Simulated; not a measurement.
The system is NiI2.

```
I Ni
1.0
     1.94600    1.12352    6.54467
    -1.94600    1.12352    6.54467
     0.00000   -2.24705    6.54467
I Ni
2 1
Cartesian
  0.0000 0.0000 14.7255
  0.0000 0.0000 4.9085
  0.0000 0.0000 0.0000
```

Below is the output of the program for this cell. Logs are shortened: lines on timing, memory, paths and dates and some standing lists are left out, and cuts for length are marked.

```text
Warning: RAYON_NUM_THREADS=4 ignored (pool sized by the plan → 4); use --threads N
I: projections on atomic orbitals take those of the free atom 1s2 2s2 2p6 3s2 3p6 3d10 4s2 4p6 4d10 5s2 5p5, of charge +0.00 (hamiltonian.pseudopotentials.projection_atoms)
Ni: projections on atomic orbitals take those of the free atom 1s2 2s2 2p6 3s2 3p6 3d8 4s2, of charge +0.00 (hamiltonian.pseudopotentials.projection_atoms)
LAPW: plane waves up to 7.661 Å⁻¹, error target 2.0e-3 eV per atom; small_component_spin mean_spin; Ni in spheres of 1.381 Å, 18 of its electrons in bands, Dirac shells []; I in spheres of 1.399 Å, 25 of its electrons in bands, Dirac shells [] (how accurate: hamiltonian.pseudopotentials.lapw.basis_error, Limitations)
Engine: dft, aarch64-unknown-linux-gnu
Pseudopotentials: kind: all_electron
Pseudopotential: I, LAPW, valence charge 25, lapw/all_electron/scalar/gaussian/I, Koelling and Harmon's equation, gaussian nucleus
Pseudopotential: Ni, LAPW, valence charge 18, lapw/all_electron/scalar/gaussian/Ni, Koelling and Harmon's equation, gaussian nucleus
Functional definition: PBEsol
  exchange = pbesol_x
  correlation = pbesol_c
Crystal: 3 atoms, lattice volume = 85.855 Å³
Basis set: ecut = 223.63509753464166 eV, 669 PW (Γ), FFT grids on a1−a3, a2−a3, a3, exchange–correlation at level 2
Bands: 42, of which v1, the nominal top of the filled ones, is band 34 counted from 1 (33 counted from 0)
Symmetry: 12 space group operations
[... 72 lines left out ...]
  E_atoms      = -428459.449045  (free atoms, spherical and without spin; not in F)
  Σ components = -428469.337329   (vs F -428469.337329, Δ=0.00e0)
  Basis errors (estimates in eV, not in F): energy 8.9e-4 per atom: plane waves 7.9e-4 (4.5e-4 summed), levels above the bands 9.6e-72, relativity 3.7e-8, radial functions 1.1e-4, core shells 4.3e-9; eigenvalues (radial functions only) 8.4e-5; not estimated: angular momenta, meshes, grids; target (lapw.basis_error) 2.0e-3; muffin-tin radii Ni 1.381 Å, I 1.399 Å
--- Forces (eV/Å), atoms counted from 1 ---
  atom   1  I      0.00000000     0.00000000    -0.69141293
  atom   2  I      0.00000000    -0.00000000     0.69141293
  atom   3  Ni    -0.00000000     0.00000000     0.00000000
  max |Σ_I F_I| component: 2.22e-16 eV/Å
--- Stress (GPa, compression-positive) ---
       -0.507250       0.000000       0.000000
        0.000000      -0.507250       0.000000
        0.000000       0.000000      -2.513225
  P = ⅓ Tr σ = -1.1759 GPa (-11.759 kbar)
--- Band table (eV; the first three rows and the last of 130) ---
  k-point 0 ↑: bands = ["-164.8628", "-164.8628", "-111.9309", "-111.9309", "-111.9308", "-111.9308", "-111.9235", "-111.9235", "-94.8259", "-55.4032", "-55.3182", "-55.3182", "-34.8559", "-34.8559", "-34.8558", "-34.8558", "-34.8493", "-34.8493", "-34.8476", "-34.8476", "-34.8472", "-34.8464", "-3.7558", "-2.7349", "2.8841", "2.8841", "3.5382", "4.0130", "4.0130", "5.0904", "9.1585", "9.3298", "9.3298", "9.4342", "9.4342", "13.1447", "14.2397", "16.0886", "16.0886", "17.9486", "18.4023", "18.4023"]
  k-point 1 ↑: bands = ["-164.8628", "-164.8628", "-111.9309", "-111.9309", "-111.9308", "-111.9308", "-111.9235", "-111.9235", "-94.8259", "-55.4031", "-55.3182", "-55.3182", "-34.8559", "-34.8558", "-34.8555", "-34.8554", "-34.8493", "-34.8492", "-34.8478", "-34.8477", "-34.8470", "-34.8463", "-3.6332", "-2.6917", "2.8910", "2.9128", "3.6250", "3.9842", "4.0292", "5.1701", "8.3447", "8.6894", "9.0454", "9.1959", "9.3757", "13.8328", "14.8671", "15.6834", "16.4937", "17.4401", "18.3451", "18.7161"]
  k-point 2 ↑: bands = ["-164.8630", "-164.8628", "-111.9309", "-111.9309", "-111.9308", "-111.9308", "-111.9236", "-111.9235", "-94.8259", "-55.4031", "-55.3184", "-55.3182", "-34.8558", "-34.8557", "-34.8547", "-34.8546", "-34.8492", "-34.8491", "-34.8482", "-34.8479", "-34.8465", "-34.8459", "-3.3035", "-2.5867", "2.9040", "2.9922", "3.8008", "3.9045", "4.0773", "5.4176", "6.9006", "7.3985", "8.5297", "8.9872", "9.1526", "13.6774", "15.2219", "16.4132", "16.8539", "17.2190", "17.8367", "19.0597"]
  k-point 64 ↓: bands = ["-164.8426", "-164.8426", "-111.9090", "-111.9090", "-111.9090", "-111.9090", "-111.9031", "-111.9030", "-92.9796", "-53.5619", "-53.5323", "-53.5323", "-34.8207", "-34.8207", "-34.8207", "-34.8207", "-34.8150", "-34.8150", "-34.8148", "-34.8148", "-34.8129", "-34.8127", "-3.3177", "-2.9636", "4.5075", "4.9140", "4.9140", "6.5400", "7.1523", "8.3269", "8.3269", "9.2961", "9.2961", "11.2866", "11.2866", "14.6347", "14.7978", "16.5216", "16.5216", "17.7197", "18.5707", "18.8456"]
Occupation matrices written to <dir>
--- Occupation matrices: 1 shell (run DFT+U table (ortho-atomic); ε = 1.90e-3) ---
  Ni2 d_3D: site group D3d (-3m)
  Ni2 d_3D up     Tr n = 4.9861  λ = 0.997 0.997 0.997 0.998 0.998  [5× z2 0.20 (T2g 0.60) Eg(0.80)]
  Ni2 d_3D dn     Tr n = 3.5084  λ = 0.263 0.263 0.994 0.994 0.994  [2× xz 0.34 (Eg 1.00) Eg(1.00) | 3× z2 0.33 (T2g 1.00) Eg(0.67)]
  Tr n, λ and their labels are of the run-group-symmetrised matrices; stabiliser: 12 of 24 elements of G0×{1,Θ} (closed), max defect 4.8e-15 at τ = 4.0e-4
```

Problem. Write the input and the command behind it.

Solution. Density of states with PBEsol+U, collinear spin, ferromagnetic start. The files as run (others can give the same):

input.yaml
```yaml
crystal:
  lattice:
    - [1.946, 1.1235236238, 6.5446666667]
    - [-1.946, 1.1235236238, 6.5446666667]
    - [0.0, -2.2470472477, 6.5446666667]
  atoms:
    - { symbol: I, position: [0.75, 0.75, 0.75] }
    - { symbol: I, position: [0.25, 0.25, 0.25] }
    - { symbol: Ni, position: [0.0, 0.0, 0.0], spin: 1.0 }
kpoints:
  mp_grid: { grid: [8, 8, 8] }
scf:
  occupations: { method: fermi_dirac, width: 0.05 }
hamiltonian:
  xc: pbesol
  pseudopotentials: { kind: all_electron, lapw: { basis_error: 0.002 } }
  hubbard:
    sites: [{ species: Ni, l: d, u_eff: 6 }]
    double_counting: fll
    projectors: ortho-atomic
magnetization:
  spin_polarized: true
output:
  forces: true
  stress: true
  eigenvalues: true
  dos: { projected: false, de: 0.1, e_range: [-20, 10] }
  hubbard: {}
```

Potentials or basis: all-electron LAPW, scalar-relativistic.
Run with:
```console
$ dft run input.yaml --threads 4 --pin off --max-ram 12288MiB --backend cpu --events-out ev --progress --plain --runs-dir out
```

Caveat: the magnetic state may not be the lowest; spin-orbit coupling is left out, which moves the levels of the heavy elements.

Timing: the run behind this (3 atoms in its input) took 1.7 min (wall time) on 4 threads of Arm Neoverse V1, with a peak memory of 1.8 GiB. The host was shared with other jobs. The program was a development build.
